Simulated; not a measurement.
Crystal: CaCl2.

```xyz
6
Lattice="6.4052 0.0000 0.0000 0.0000 6.4052 0.0000 0.0000 0.0000 4.1843" Properties=species:S:1:pos:R:3 pbc="T T T"
Ca    0.0000    0.0000    0.0000
Ca    3.2026    3.2026    2.0922
Cl    1.2605    5.1447    2.0922
Cl    1.9421    1.9421    0.0000
Cl    5.1447    1.2605    2.0922
Cl    4.4631    4.4631    0.0000
```

The cell comes from a database or a generator and needn't be the stable form of this composition.

- Program: an electronic-structure code
- Task: single point
- Functional: PBE
- Potentials or basis: built-in PAW
- Cutoff: 420 eV (not typed: the program's choice for these potentials)
- k mesh: 4 × 4 × 7
- Occupations: fermi-dirac, width 0.05 eV
- Spin: no spin polarisation

On this cell: pressure 0.6 GPa; largest force 0.010 eV/Å; band gap on the k mesh 5.34 eV, direct.

The same run follows on a disturbed copy (atoms moved at random, drawn with an rms of 0.05 Å):

```
Ca Cl
1.0
     6.40524    0.00000    0.00000
     0.00000    6.40524    0.00000
     0.00000    0.00000    4.18433
Ca Cl
2 4
Direct
  0.00572 0.00793 0.00553
  0.50213 0.50134 0.49156
  0.19380 0.80494 0.49306
  0.31053 0.29752 0.00057
  0.80359 0.19870 0.49867
  0.69658 0.69176 0.99226
```

Q: What changes?

A: The energy moves by +3.1 meV/atom; pressure 0.7 GPa; largest force 0.317 eV/Å; band gap on the k mesh 5.36 eV, direct.

Forces on the atoms (eV/Å):
```
Ca  -0.200 -0.177 -0.170
Ca  -0.050  0.038  0.079
Cl   0.059 -0.073  0.120
Cl   0.027  0.080 -0.089
Cl   0.041 -0.032  0.048
Cl   0.123  0.164  0.012
```

Stress tensor (GPa, compression positive):
```
0.74 0.04 0.13
0.04 0.70 0.01
0.13 0.01 0.71
```

Caveats: odd divisions of the mesh miss points on the zone boundary, where band edges often lie, so the gap on the mesh can be too wide.

A k mesh can miss the band edges.

Time and hardware: of two timed runs behind this (PBE single point; inputs of 6 atoms), the shorter needed 8.1 s of wall time and the longer 13 s, on 2 threads of Intel Xeon at 2.7 GHz. Launch command: `dft run input.yaml --threads 2 --pin off --max-ram 5120MiB --backend cpu --events-out ev --progress --plain --runs-dir out`. The hosts were shared with other jobs. The program was a development build.
